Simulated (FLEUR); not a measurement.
# NbRu (Pm-3m) in FLEUR: further runs, part 2 of 2

FLEUR MaX-R8.1 (later development tree).

## (3) Equation of state, SCAN, 15.17 Å³/atom (volume scaled by 0.94)

Changes to inp.xml since step 2:

```diff
@@ -6,3 +6,3 @@
    <calculationSetup>
-      <cutoffs Kmax="4.1" Gmax="12.7" GmaxXC="12.7" numbands="0"/>
+      <cutoffs Kmax="4.19" Gmax="13.0" GmaxXC="13.0" numbands="0"/>
       <scfLoop itmax="80" minDistance="0.0001" maxIterBroyd="30" imix="Anderson" alpha="0.05" precondParam="0.0" spinf="2.0" sdNocoIR="T"/>
@@ -27,3 +27,3 @@
       <xi:include xmlns:xi="http://www.w3.org/2001/XInclude" href="sym.xml"> </xi:include>
-      <bulkLattice scale="1.0">
+      <bulkLattice scale="0.9795861087">
          <bravaisMatrix>
@@ -37,3 +37,3 @@
       <species name="Ruthenium (Ru)" element="Ru" atomicNumber="44">
-         <mtSphere radius="2.41" gridPoints="797" logIncrement="0.016"/>
+         <mtSphere radius="2.34" gridPoints="797" logIncrement="0.016"/>
          <atomicCutoffs lmax="10" lnonsphr="10"/>
@@ -54,3 +54,3 @@
       <species name="Niobium (Nb)" element="Nb" atomicNumber="41">
-         <mtSphere radius="2.41" gridPoints="797" logIncrement="0.016"/>
+         <mtSphere radius="2.34" gridPoints="797" logIncrement="0.016"/>
          <atomicCutoffs lmax="10" lnonsphr="10"/>
```

Potentials or basis: all-electron, FLAPW.

Run with:

```console
inpgen -f crystal.txt -profile fastHighL
# inp.xml edited to the form shown
fleur_MPI
```

It took 28 s on 1 thread of Intel Xeon 6975P-C (Granite Rapids), shared host; peak memory 0.08 GiB.

The run converged. Its results:

- Free energy: -227306.7582 eV
- Band gap on the k mesh: none (metal or under the smearing width)
- Valence electrons inside the program's atomic spheres: Ru 14.28; Nb 10.50 (radii Ru 2.34, Nb 2.34 bohr)

Caveat: the meta-GGA is that of a development version, with a GGA for the radial functions and cores and without core tails.

## (4) Equation of state, SCAN, 15.49 Å³/atom (volume scaled by 0.96)

Changes to inp.xml since step 3:

```diff
@@ -27,3 +27,3 @@
       <xi:include xmlns:xi="http://www.w3.org/2001/XInclude" href="sym.xml"> </xi:include>
-      <bulkLattice scale="0.9795861087">
+      <bulkLattice scale="0.9864848297">
          <bravaisMatrix>
```

Run with:

```console
inpgen -f crystal.txt -profile fastHighL
# inp.xml edited to the form shown
fleur_MPI
```

It took 30 s on 1 thread of Intel Xeon 6975P-C (Granite Rapids), shared host; peak memory 0.08 GiB.

It converged, with:

```yaml
Free_energy: -227306.7820 eV
Band_gap_on_the_k_mesh: none (metal or under the smearing width)
Valence_electrons_inside_the_program's_atomic_spheres: Ru 14.24; Nb 10.46 (radii Ru 2.34, Nb 2.34 bohr)
```

Caveat: the meta-GGA is that of a development version, with a GGA for the radial functions and cores and without core tails.

## (5) Equation of state, SCAN, 16.14 Å³/atom

Changes to inp.xml since step 4:

```diff
@@ -27,3 +27,3 @@
       <xi:include xmlns:xi="http://www.w3.org/2001/XInclude" href="sym.xml"> </xi:include>
-      <bulkLattice scale="0.9864848297">
+      <bulkLattice scale="1.0000000000">
          <bravaisMatrix>
```

Run with:

```console
inpgen -f crystal.txt -profile fastHighL
# inp.xml edited to the form shown
fleur_MPI
```

Wall time 32 s (1 thread of Intel Xeon 6975P-C (Granite Rapids), shared host); peak memory 0.09 GiB.

The run converged. Its results:

```yaml
Free_energy: -227306.7645 eV
Band_gap_on_the_k_mesh: none (metal or under the smearing width)
Valence_electrons_inside_the_program's_atomic_spheres: Ru 14.18; Nb 10.39 (radii Ru 2.34, Nb 2.34 bohr)
```

Caveat: the meta-GGA is that of a development version, with a GGA for the radial functions and cores and without core tails.

## (6) Equation of state, SCAN, 16.79 Å³/atom (volume scaled by 1.04)

Changes to inp.xml since step 5:

```diff
@@ -27,3 +27,3 @@
       <xi:include xmlns:xi="http://www.w3.org/2001/XInclude" href="sym.xml"> </xi:include>
-      <bulkLattice scale="1.0000000000">
+      <bulkLattice scale="1.0131594038">
          <bravaisMatrix>
```

Potentials or basis: all-electron, FLAPW.

Run with:

```console
inpgen -f crystal.txt -profile fastHighL
# inp.xml edited to the form shown
fleur_MPI
```

Wall time 31 s (1 thread of Intel Xeon 6975P-C (Granite Rapids), shared host); peak memory 0.09 GiB.

Results (log left out):

```yaml
Free_energy: -227306.6743 eV
Band_gap_on_the_k_mesh: none (metal or under the smearing width)
Valence_electrons_inside_the_program's_atomic_spheres: Ru 14.13; Nb 10.33 (radii Ru 2.34, Nb 2.34 bohr)
```

Caveat: the meta-GGA is that of a development version, with a GGA for the radial functions and cores and without core tails.

## (7) Equation of state, SCAN, 17.11 Å³/atom (volume scaled by 1.06)

Changes to inp.xml since step 6:

```diff
@@ -27,3 +27,3 @@
       <xi:include xmlns:xi="http://www.w3.org/2001/XInclude" href="sym.xml"> </xi:include>
-      <bulkLattice scale="1.0131594038">
+      <bulkLattice scale="1.0196128224">
          <bravaisMatrix>
```

Run with:

```console
inpgen -f crystal.txt -profile fastHighL
# inp.xml edited to the form shown
fleur_MPI
```

Wall time 41 s (1 thread of Intel Xeon 6975P-C (Granite Rapids), shared host); peak memory 0.08 GiB.

The run converged. Its results:

```yaml
Free_energy: -227306.6068 eV
Band_gap_on_the_k_mesh: none (metal or under the smearing width)
Valence_electrons_inside_the_program's_atomic_spheres: Ru 14.10; Nb 10.30 (radii Ru 2.34, Nb 2.34 bohr)
```

Caveat: the meta-GGA is that of a development version, with a GGA for the radial functions and cores and without core tails.

## (8) Equation of state, SCAN

Potentials or basis: all-electron, FLAPW.

This step only gathers the single runs of the series.

What came out:

```
Equilibrium volume : 15.67 Å³/atom
Bulk modulus       : 255 GPa
```

Energy against volume, from the lowest point:
```csv
volume (Å³/atom),energy (meV/atom)
15.171,11.88
15.494,0.00
16.139,8.75
16.785,53.82
17.108,87.59
```

Caveat: the meta-GGA is that of a development version, with a GGA for the radial functions and cores and without core tails.
